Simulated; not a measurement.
# TiPbO3 (Pm-3m): charge-density difference against the sublattices in Python

Aim: a charge-density difference against the sublattices, for TiPbO3 (Pm-3m), run from a script.

The COD cell was measured well above room temperature, so it is larger than a cold one.

Program: an electronic-structure code through its Python package. Level of theory: DFT LDA, plane waves, PAW. These are calculated values, not measurements.

## 1. Starting point

The structure is cubic, space group Pm-3m (No. 221). Conventional cell: a = 3.964 Å, b = 3.964 Å, c = 3.964 Å, α = 90.00°, β = 90.00°, γ = 90.00°. Around Ti (site symmetry m-3m) lie 6 O at 1.98 Å. Pb (site symmetry m-3m) has 12 O at 2.80 Å as nearest neighbours. Around O (site symmetry 4/mmm) lie 2 Ti at 1.98 Å and 4 Pb at 2.80 Å.

No structure file is read: the coordinates are typed or built in the script.

## 2. The script

Input file drho_tipbo3.py:

```python
import dft as az
import numpy as np

FILLING = "fermi_dirac"
WIDTH_EV = 0.1
FUNCTIONAL = "lda"
CUTOFF = 460
KGRID = (4, 4, 4)

vectors0 = np.array([
    [3.9639, 0.0, 0.0],
    [0.0, 3.9639, 0.0],
    [0.0, 0.0, 3.9639],
])
sites = [
    ("Ti", [0.5, 0.5, 0.5]),
    ("Pb", [0.0, 0.0, 0.0]),
    ("O", [0.0, 0.5, 0.5]),
    ("O", [0.5, 0.0, 0.5]),
    ("O", [0.5, 0.5, 0.0]),
]


def crystal_on(cell):
    crystal = az.Crystal(lattice=az.Lattice.of(cell))
    for symbol, position in sites:
        crystal = crystal.atom(symbol, position)
    return crystal


def main() -> None:
    def solve(crystal):
        return (
            crystal.calculation()
            .occupations(FILLING, width=WIDTH_EV)
            .functional(FUNCTIONAL)
            .basis(CUTOFF, grid_basis="typed")
            .kpoints(*KGRID)
            .density()
            .run(threads=1)
        )


    whole = solve(crystal_on(vectors0))
    difference = whole.density().channels[0].density_e_per_ang3.copy()
    binding = whole.report["free_energy_ev"]
    for element in ["Ti", "Pb", "O"]:
        part = az.Crystal(lattice=az.Lattice.of(vectors0))
        for symbol, position in sites:
            if symbol == element:
                part = part.atom(symbol, position)
        alone = solve(part)
        difference -= alone.density().channels[0].density_e_per_ang3
        binding -= alone.report["free_energy_ev"]
        print(f"{element} sublattice: {alone.report['n_electrons']:g} electrons, {alone.report['n_iterations']} iterations")

    voxel = abs(np.linalg.det(vectors0)) / difference.size
    print(f"energy of the crystal less its unpolarised sublattices: {binding / len(sites):.4f} eV/atom")
    print(f"net charge of the difference {difference.sum() * voxel:.5f} e, charge moved {0.5 * np.abs(difference).sum() * voxel:.3f} e")
    print(f"extremes {difference.min():.4f} and {difference.max():.4f} e/A^3")
    for (symbol, position) in sites:
        index = tuple(int(round(p * n)) % n for p, n in zip(position, difference.shape))
        print(f"  change of the pseudo-density at the grid point nearest {symbol}: {difference[index]:+.4f} e/A^3")
    profile = difference.mean(axis=(0, 1))
    print("planar mean along the third vector:", np.round(profile[:: max(len(profile) // 12, 1)], 4))


if __name__ == "__main__":
    main()
```

## 3. Launch

On the command line:

```sh
$ python drho_tipbo3.py
```

What it wrote:

```text
Ti sublattice: 12 electrons, 6 iterations
Pb sublattice: 14 electrons, 6 iterations
O sublattice: 18 electrons, 7 iterations
energy of the crystal less its unpolarised sublattices: -6.0309 eV/atom
net charge of the difference 0.00000 e, charge moved 1.422 e
extremes -0.3240 and 0.4587 e/A^3
  change of the pseudo-density at the grid point nearest Ti: -0.3240 e/A^3
  change of the pseudo-density at the grid point nearest Pb: -0.1093 e/A^3
  change of the pseudo-density at the grid point nearest O: +0.0256 e/A^3
  change of the pseudo-density at the grid point nearest O: +0.0256 e/A^3
  change of the pseudo-density at the grid point nearest O: +0.0256 e/A^3
planar mean along the third vector: [-0.0141 -0.0031 -0.0014 -0.0094 -0.0133 -0.0067  0.0123  0.0287  0.0287
  0.0123 -0.0067 -0.0133 -0.0094 -0.0014 -0.0031]
```

Run time: 3.4 s. Hardware: 1 thread of Arm Neoverse V1, shared host; peak memory 0.38 GiB.

## 4. What the script built

Run 4 starts from these 3 atoms:

```xyz
3
Lattice="3.964 0.000 0.000 0.000 3.964 0.000 0.000 0.000 3.964" Properties=species:S:1:pos:R:3 pbc="T T T"
O     0.000    1.982    1.982
O     1.982    0.000    1.982
O     1.982    1.982    0.000
```

## 5. What each run gave

From the records of these 4 runs:

```
run            system  energy (eV/atom)  volume (Å³/atom)  SCF cycles  CPU time (s)
  1  TiPbO3 (5 atoms)        -3144.5288             12.46           6             1
  2       Ti (1 atom)        -2445.6101             62.28           6          0.53
  3       Pb (1 atom)       -11600.9254             62.28           6          0.47
  4       O (3 atoms)         -548.6513             20.76           7          0.49
```

Energies are free energies F = E - TS of the smeared occupations. Totals carry meaning only in balanced differences at one level of theory.

## 6. Outcome

| quantity | value |
| --- | --- |
| charge moved | 1.422 e |
| crystal less its sublattices | -6.0309 eV/atom |
| runs compared | 4 |

What this shows: All 4 runs converged, in 6 to 7 cycles. What to keep in mind:
- The run is spin-unpolarised.
- Of the deposited cell: it was measured well above room temperature.
- Spin-orbit coupling, which matters for elements this heavy, is left out.
- The fields are valence quantities on the plane-wave grid; their values near the nuclei depend on the potentials.
- Charge moved counts every rearrangement, bonding and polarisation too, and is no transfer between atoms; the bare sublattices are artificial references.
